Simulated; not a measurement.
Take a crystal in which Cs has been replaced by Na on all its sites, with the cell rescaled by a rough guess (in some cases also distorted within its space group) and nothing relaxed:

```
Na H
1.0
     3.30148    0.00000    0.00000
     0.00000    3.30148    0.00000
     0.00000    0.00000    3.30148
Na H
1 1
Cartesian
  0.0000 0.0000 0.0000
  1.6507 1.6507 1.6507
```

Level of theory: DFT PBE, scalar-relativistic, plane waves, PAW.

Plane waves to 420 eV, a k mesh through Γ of 8×8×8 on the computed 2-atom cell and Gaussian smearing (0.02 eV); no spin polarisation.

(1) What pressure does the cell carry?

(2) Is it a metal on this mesh?

(3) What is its energy against the elements in their standard states?

## Answers

(1) The pressure is -4.3 GPa (positive in compression), so the cell would contract.

(2) No: the gap is 1.03 eV, the least direct gap 3.56 eV.

(3) +0.046 eV/atom at this unrelaxed geometry, with the elements in the same functional.

This CsCl-type form isn't the usual stable structure of the compound.

Time and hardware: 3 timed runs behind this took 2.2 to 4.1 s of wall time each, on one thread (processor not recorded). Of these: PBE single point, 2.3 s. The program was a development build.
